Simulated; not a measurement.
**Settings compared: LiInO2**

The input file (plane waves):

```yaml
crystal:
  lattice:
    - [0.0, 4.398227, 0.0]
    - [4.398227, 0.0, 0.0]
    - [2.199114, 2.199114, -4.695595]
  atoms:
    - { symbol: In, position: [0.0, 0.0, 0.0] }
    - { symbol: In, position: [0.75, 0.25, 0.5] }
    - { symbol: Li, position: [0.5, 0.5, 0.0] }
    - { symbol: Li, position: [0.25, 0.75, 0.5] }
    - { symbol: O, position: [0.25, 0.25, 0.5] }
    - { symbol: O, position: [0.0, 0.5, 0.0] }
    - { symbol: O, position: [0.5, 0.0, 0.0] }
    - { symbol: O, position: [0.75, 0.75, 0.5] }
  symmetry: { tolerance: 0.0003 }
kpoints:
  mp_grid: { grid: [5, 5, 5], shift: [0, 0, 0] }
magnetization:
  spin_polarized: false
scf:
  occupations: { method: fermi_dirac, width: 0.0512 }
hamiltonian:
  pseudopotentials: { kind: paw }
  xc: pbe
basis:
  ecutwfc: 420
output:
  forces: true
  stress: true
  eigenvalues: true
relax:
  max_steps: 40
  cell: {}
```

Launch command:

```bash
dft run input.yaml --threads 1 --pin off --max-ram 2560MiB --backend cpu --events-out ev --progress --plain --runs-dir out
```

Origin of the cell: a database entry, scaled a little.

Output of this run (shortened):

```
Pseudopotentials: kind: paw
Pseudopotential: In, paw, valence charge 13, recommended cutoff 420 eV (normal), In.paw
Pseudopotential: Li, paw, valence charge 3, recommended cutoff 420 eV (normal), Li.paw
Pseudopotential: O, paw, valence charge 6, recommended cutoff 420 eV (normal), O.paw
Functional definition: PBE
  exchange = pbe_x(kappa = kappa, mu = beta*pi^2/3)
  correlation = pbe_c(beta = beta)
Crystal: 8 atoms, lattice volume = 90.833 Å³
Basis set: ecut = 420 eV, 1775 PW (Γ), exchange–correlation on 60×60×80 points (8 copies of the dense FFT grid, shifted against one another)
Bands: 36, of which v1, the nominal top of the filled ones, is band 28 counted from 1 (27 counted from 0)
Symmetry: 16 space group operations
Space group: I41/amd (ITA 141), of the structure as read, at distance tolerance 1.3e-3 Å
[… 7 lines left out …]
Initial density: superposition of atomic densities (neutral atoms: chi_scale 0, normalization atom), corrected by the library's trained network
Functional: x = pbe(κ = 0.804, μ = 0.219515), c = pbe(β = 0.066725)
SCF iter   1: F=—  HF=-13878.230741 eV  Δρ=6.73e-4  dr2=1.15e-4  defer=14
SCF iter   2: F=—  HF=-13878.231002 eV  Δρ=3.91e-4  dr2=5.21e-5  defer=17
SCF iter   3: F=—  HF=-13878.231161 eV  Δρ=1.42e-4  dr2=1.12e-5  defer=17
SCF iter   4: F=—  HF=-13878.231159 eV  Δρ=5.74e-5  dr2=1.88e-6  defer=17
SCF iter   5: F=-13878.231159 eV  HF=-13878.231159 eV  Δρ=9.94e-6  dr2=6.03e-8  defer=17
SCF iter   6: F=-13878.231159 eV  HF=-13878.231159 eV  Δρ=1.78e-6  dr2=2.33e-9
relax step   1: F+E_penalty+E_count = -13878.231159 eV  Δ(F+E_penalty+E_count) = +0.000e0 eV  max|allowed force component| = 8.430e-1 eV/Å  Δτ_max = 0.0000 Å  P = -5.072 GPa  Ω = 90.833 Å³  ( […]
relax step   2: F+E_penalty+E_count = -13878.486363 eV  Δ(F+E_penalty+E_count) = -2.552e-1 eV  max|allowed force component| = 2.747e-1 eV/Å  Δτ_max = 0.0822 Å  P = +1.361 GPa  Ω = 87.994 Å³ […]
relax step   3: F+E_penalty+E_count = -13878.517885 eV  Δ(F+E_penalty+E_count) = -3.152e-2 eV  max|allowed force component| = 5.301e-2 eV/Å  Δτ_max = 0.0565 Å  P = +1.200 GPa  Ω = 89.423 Å³ […]
relax step   4: F+E_penalty+E_count = -13878.521652 eV  Δ(F+E_penalty+E_count) = -3.767e-3 eV  max|allowed force component| = 2.023e-2 eV/Å  Δτ_max = 0.0105 Å  P = -0.290 GPa  Ω = 90.591 Å³ […]
relax step   5: F+E_penalty+E_count = -13878.524175 eV  Δ(F+E_penalty+E_count) = -2.522e-3 eV  max|allowed force component| = 3.069e-3 eV/Å  Δτ_max = 0.0175 Å  P = -0.052 GPa  Ω = 90.856 Å³ […]
relax step   6: F+E_penalty+E_count = -13878.524080 eV  Δ(F+E_penalty+E_count) = +9.440e-5 eV  max|allowed force component| = 9.404e-5 eV/Å  Δτ_max = 0.0042 Å  P = -0.003 GPa  Ω = 90.927 Å³ […]
relax step   7: F+E_penalty+E_count = -13878.524935 eV  Δ(F+E_penalty+E_count) = -8.550e-4 eV  max|allowed force component| = 3.424e-4 eV/Å  Δτ_max = 0.0000 Å  P = +0.028 GPa  Ω = 90.927 Å³  stress off target by 1.34e-1 GPa […]
relax step   8: F+E_penalty+E_count = -13878.524632 eV  Δ(F+E_penalty+E_count) = +3.035e-4 eV  max|allowed force component| = 4.386e-4 eV/Å  Δτ_max = 0.0040 Å  P = +0.016 GPa  Ω = 91.038 Å³ […]
relax step   9: F+E_penalty+E_count = -13878.524981 eV  Δ(F+E_penalty+E_count) = -3.489e-4 eV  max|allowed force component| = 3.109e-4 eV/Å  Δτ_max = 0.0000 Å  P = +0.016 GPa  Ω = 91.038 Å³  stress off target by 4.06e-2 GPa […]
SCF 9 converged in 8 iterations: F = -13878.524981 eV  dr2 = 4.13e-16
basis re-selected at this cell: Δ(F+E_penalty+E_count) = -3.489e-4 eV, ΔP = +0.001 GPa vs the last step (what re-selecting the basis moved, of the pressure what is left beyond the Pulay corre […]
SCF converged after 8 iterations
Free energy (F): -13878.524981 eV
Harris-Foulkes:  -13878.524981 eV  (|F-HF|=3.64e-12)
Internal energy: -13878.524981 eV  (E = F + TS)
E sigma→0 (E₀):  -13878.524981 eV
Fermi energy:    8.013946 eV
--- Per-component energies (eV) ---
  E_band       = -197.114127
  E_kinetic    = 1234.892296
  E_local      = -3748.617007  (includes V_loc(G=0)·N_el)
  E_nonlocal   = 868.397426
  E_hartree    = 1421.380480
  E_xc         = -745.805587
  E_vxc        = -601.933322  (∫ρ·V_xc dr)
  E_paw        = -8995.878385  (= ΣΔE_a)
  E_vpaw       = -792.624192  (= ΣTr[D̂ρ^β])
  E_aug_tail   = 0.009711  (compensation charges beyond the density's cutoff)
  E_ewald      = -3912.903916
  E_smearing   = -0.000000  (= −TS)
  Σ components = -13878.524981   (vs F -13878.524981, Δ=0.00e0)
--- Forces (eV/Å), atoms counted from 1 ---
  atom   1  In    -0.000000    -0.000000     0.000000
  atom   2  In     0.000000     0.000000    -0.000000
  atom   3  Li     0.000000     0.000000    -0.000000
  atom   4  Li    -0.000000    -0.000000     0.000000
  atom   5  O     -0.000000    -0.000000     0.000311
  atom   6  O     -0.000000    -0.000000     0.000311
  atom   7  O      0.000000     0.000000    -0.000311
  atom   8  O      0.000000     0.000000    -0.000311
  max |Σ_I F_I| component: 1.39e-17 eV/Å
--- Stress (GPa, compression-positive) ---
        0.004154       0.000000      -0.000000
        0.000000       0.004154      -0.000000
       -0.000000      -0.000000       0.040580
  P = ⅓ Tr σ = 0.0163 GPa (0.163 kbar)
--- Relaxed structure (7 steps of the walk, 7 accepted, 2 SCFs on fresh bases) ---
  F+E_penalty+E_count = -13878.524981 eV   max|allowed force component| = 3.109e-4 eV/Å   (the final SCF, on the basis selected at the relaxed cell)
  cell:  # Å, volume = 91.0383 Å³
    - [-6.194e-15, 4.371650, 2.327e-7]
    - [4.371650, -6.194e-15, 2.327e-7]
    - [2.185825, 2.185825, -4.763581]
  atoms:
    - { symbol: In, position: [3.694e-19, 3.694e-19, -7.388e-19] }
    - { symbol: In, position: [0.750000, 0.250000, 0.500000] }
    - { symbol: Li, position: [0.500000, 0.500000, -7.388e-19] }
    - { symbol: Li, position: [0.250000, 0.750000, 0.500000] }
    - { symbol: O, position: [0.231380, 0.231380, 0.537241] }
    - { symbol: O, position: [-0.018620, 0.481380, 0.037241] }
    - { symbol: O, position: [0.518620, 0.018620, -0.037241] }
    - { symbol: O, position: [0.768620, 0.768620, 0.462759] }
```

The same input was run again with these changes:

1. `magnetization` { spin_polarized: false } → { spin_polarized: true } (starts: small); `scf.convergence.dr2_threshold` default → 1.0e-09; `basis.ecutwfc` 420 → "58.8 Ry"; typed moments: In1 0.2, In2 0.2, Li3 0.2, Li4 0.2, O5 0.2, O6 0.2, O7 0.2, O8 0.2
2. `scf.n_extra_bands` default → 4; `basis.ecutrho_ratio` default → 9
3. `scf.occupations.method` fermi_dirac → gaussian; `scf.occupations.width` 0.0512 → 0.3
4. `scf.occupations` { method: fermi_dirac, width: 0.0512 } → { method: methfessel_paxton, width: 5.0 }; `scf.max_iter` default → 100

| run | end | SCF iterations | volume (Å³/atom) | max force component (eV/Å) | moment (μB) | ΔE(σ→0) (meV/atom) |
| --- | --- | --- | --- | --- | --- | --- |
| base | converged | 58 | 11.38 | 0.000 | – | 0 |
| 1 | converged | 59 | 11.38 | 0.000 | 0.00 | -4.28 |
| 2 | converged | 48 | 11.38 | 0.000 | – | 0.00 |
| 3 | converged | 58 | 11.38 | 0.000 | – | 0.00 |
| 4 | converged | 47 | 11.13 | 0.000 | – | 300.87 |

Energies are compared only where functional, datasets, charge and starting cell are the same.

Run 4 relaxed to another structure than the base run, so its differences aren't those of the setting alone.

Not properties of the system: run 4 (a smearing of electronvolts).

Caveats of the base run: the relaxation held the start's symmetry, so the end may be a saddle point.

Run 1: a starting moment was lost.
Run 3: wide smearing.
Run 4: the k mesh is coarse if the cell is a metal; wide smearing.

The base run took 31 s of wall time on 1 CPU thread(s) of a shared host, from the program's own first density.
